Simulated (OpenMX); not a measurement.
## AlNi3 under changes of volume

One of the cells (10.932 Å³/atom); the others are scaled copies at fixed shape and fractional positions:

```
Ni Al
1.0
     3.52305    0.00000    0.00000
     0.00000    3.52305    0.00000
     0.00000    0.00000    3.52305
Ni Al
3 1
Direct
  0.50000 0.50000 0.00000
  0.50000 0.00000 0.50000
  0.00000 0.50000 0.50000
  0.00000 0.00000 0.00000
```

The cell is a database's computed one.

```yaml
Program: OpenMX 3.8.5
Functional: LDA
Potentials_or_basis: OpenMX 2013 LDA set, Ni6.0H-s3p2d2, Al7.0-s2p2d1, fixed grid of 48 × 48 × 48 points
k_mesh: 9 × 9 × 9
Occupations: fermi-dirac, width 0.05 eV
Spin: collinear spin, ferromagnetic start
Starting_moments: "[1.0, 1.0, 1.0, 0.0] μB"
```

```tsv
volume (Å³/atom)	energy over the lowest point (meV/atom)	moment (μB per cell)
10.276	?	?
10.495	5.36	0.24
10.713	0.00	0.33
10.932	0.89	0.39
11.151	7.87	0.43
11.369	20.19	0.46
11.588	36.91	0.48
```

**Question.** What does the run at 10.276 Å³/atom give?

**Answer.** Energy over the lowest point 18.14 meV/atom; moment 0.00 μB per cell.

Worked out: A Birch-Murnaghan fit of order 3 (a polynomial in V^(-2/3)) to the other rows has its minimum at 10.78 Å³/atom with B0 = V·E''(V) = 229 GPa and B' = 4.7. It gives 18.32 meV/atom at 10.276 Å³/atom, against the run's 18.14. A parabola through the other rows of the moment, of slope 0.482 μB per Å³/atom there, extrapolates to 0.15 μB, against the run's 0.00.

Energies are extrapolated to zero smearing.

Caveats: the basis of atomic orbitals isn't converged, which shifts pressures, moduli and gaps.

Timing: 7 timed runs behind this (LDA single point; inputs of 4 atoms) needed 10 to 14 min of wall time each (median 10 min), on one thread of Arm Neoverse V2. Launch command: `openmx AlNi3.dat -nt 1 > AlNi3.std`. The hosts were shared, so the times are rough.
